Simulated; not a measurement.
## Run, Mn₃AgN

input.yaml

```yaml
crystal:
  lattice:
    - [4.069516, 0.0, 0.0]
    - [0.0, 4.069516, 0.0]
    - [0.0, 0.0, 4.069516]
  atoms:
    - { symbol: Ag, position: [0.0, 0.0, 0.0] }
    - { symbol: "N", position: [0.5, 0.5, 0.5] }
    - { symbol: Mn, position: [0.0, 0.5, 0.5] }
    - { symbol: Mn, position: [0.5, 0.0, 0.5] }
    - { symbol: Mn, position: [0.5, 0.5, 0.0] }
  symmetry: { tolerance: 0.0003 }
kpoints:
  mp_grid: { grid: [3, 3, 3], shift: [0, 0, 0] }
magnetization:
  spin_polarized: false
scf:
  occupations: { method: methfessel_paxton, width: 0.1941 }
hamiltonian:
  pseudopotentials: { kind: paw }
  xc: hse06
basis:
  ecutwfc: 420
  fft_grid_basis: typed
output:
  forces: true
  stress: true
  eigenvalues: true
  bader: true
  populations: true
  elf: true
  write_potential: true
  volumetric_format: npy
  dos:
    e_range: [-12, 8]
    de: 0.05
    projected: { site_lists: { Ag: [Ag], Mn: [Mn], "N": ["N"] } }
```

Launched with:

```sh
dft run input.yaml --threads 2 --pin off --max-ram 5120MiB --backend cpu --events-out ev --progress --plain --runs-dir out
```

Output (shortened):

```
SCF iter   1: F=—  Δρ=6.99e-3  dr2=8.61e-3
SCF iter   2: F=—  S|Δr|=    0.00e0  Δρ=2.52e-3  dr2=1.17e-3
SCF iter   3: F=—  S|Δr|=    0.00e0  Δρ=1.19e-3  dr2=2.64e-4
SCF iter   4: F=—  S|Δr|=    0.00e0  Δρ=2.23e-4  dr2=1.61e-5
SCF iter   5: F=—  S|Δr|=    0.00e0  Δρ=6.15e-5  dr2=2.12e-6
SCF iter   6: F=—  S|Δr|=    0.00e0  Δρ=1.84e-5  dr2=3.90e-7
SCF iter   7: F=—  S|Δr|=    0.00e0  Δρ=1.24e-5  dr2=7.73e-8
SCF iter   8: F=—  S|Δr|=    0.00e0  Δρ=2.33e-6  dr2=4.95e-9
SCF iter   9: F=—  S|Δr|=    0.00e0  Δρ=1.07e-6  dr2=1.19e-9
SCF iter  10: F=-19669.0008 eV  S|Δr|=    0.00e0  Δρ=4.00e-7  dr2=9.40e-11
…
SCF iter   2: F=-19663.5373 eV  S|Δr|=    0.00e0  Δρ=3.06e-5  dr2=2.19e-7
hybrid outer 6: dexx = +3.177e-6 eV, tail = 1.92e-6 eV, Δε = 6.16e-4 eV (about 4.75e-4 eV left of the loop's levels)
SCF iter   1: F=—  Δρ=2.27e-5  dr2=1.37e-7
SCF iter   2: F=—  S|Δr|=    0.00e0  Δρ=1.66e-5  dr2=7.34e-8
SCF iter   3: F=—  S|Δr|=    0.00e0  Δρ=1.10e-5  dr2=3.70e-8
SCF iter   4: F=-19663.5373 eV  S|Δr|=    0.00e0  Δρ=1.92e-6  dr2=1.06e-9
hybrid outer 7: dexx = +7.608e-7 eV, tail = 2.74e-7 eV, Δε = 4.12e-4 eV (about 2.58e-4 eV left of the loop's levels)
SCF iter   1: F=—  Δρ=1.74e-6  dr2=2.81e-9
SCF iter   2: F=-19663.5373 eV  S|Δr|=    0.00e0  Δρ=1.76e-6  dr2=6.29e-10 (applied; sched 1.00e-12)
hybrid outer 8: dexx = +8.109e-8 eV, tail = 3.58e-8 eV, Δε = 3.22e-5 eV (about 2.14e-5 eV left of the loop's levels), ΔF = 5.89e-29 eV/Å (tail 3.01e-28)
Free energy (F): -19663.5373 eV
Frozen-core exchange: fock
Harris-Foulkes:  -19663.5373 eV  (|F-HF|=3.27e-10)
Internal energy: -19663.5142 eV  (E = F + TS)
E sigma→0 (E₀):  -19663.5315 eV
Entropy (-TS):   -0.0231 eV (-4.617 meV/atom)
Fermi energy:    14.4565 eV
--- Per-component energies (eV) ---
  E_band       = -1156.3761
  E_kinetic    = 1565.1887
  E_local      = -8162.6652  (includes V_loc(G=0)·N_el)
  E_nonlocal   = 844.7806
  E_hartree    = 3422.7939
  E_xc         = -466.1088
  E_vxc        = -589.4128  (∫ρ·V_xc dr)
  E_exx        = -280.2898  (= α·E_x^exact, valence–valence)
  E_paw        = -7760.4572  (= ΣΔE_a)
  E_vpaw       = -1099.2754  (= ΣTr[D̂ρ^β])
  E_aug_tail   = 0.0004  (compensation charges beyond the density's cutoff)
  E_ewald      = -8825.5660
  E_core_change = -1.1907  (= ΣΔE_core)
  E_smearing   = -0.0231  (= −TS)
--- Stress (GPa, compression-positive) ---
      -32.3726       0.0000       0.0000
        0.0000     -32.3726       0.0000
        0.0000       0.0000     -32.3726
  P = ⅓ Tr σ = -32.3726 GPa (-323.726 kbar)
```

Origin: a database entry at a rescaled volume. Caveats: the exchange threshold is loose for a stress; the SCF threshold is loose for a stress; no spin polarisation, so a magnetic state may lie lower; hybrid functional on a coarse k mesh; atoms or cell far from equilibrium; wide smearing.

Cost: 64 s on 2 threads of Intel(R) Xeon(R) Platinum 8259CL CPU @ 2.50GHz (Skylake/Cascade Lake), with other jobs on the host, peak memory 0.86 GiB (start from the program's own first density).
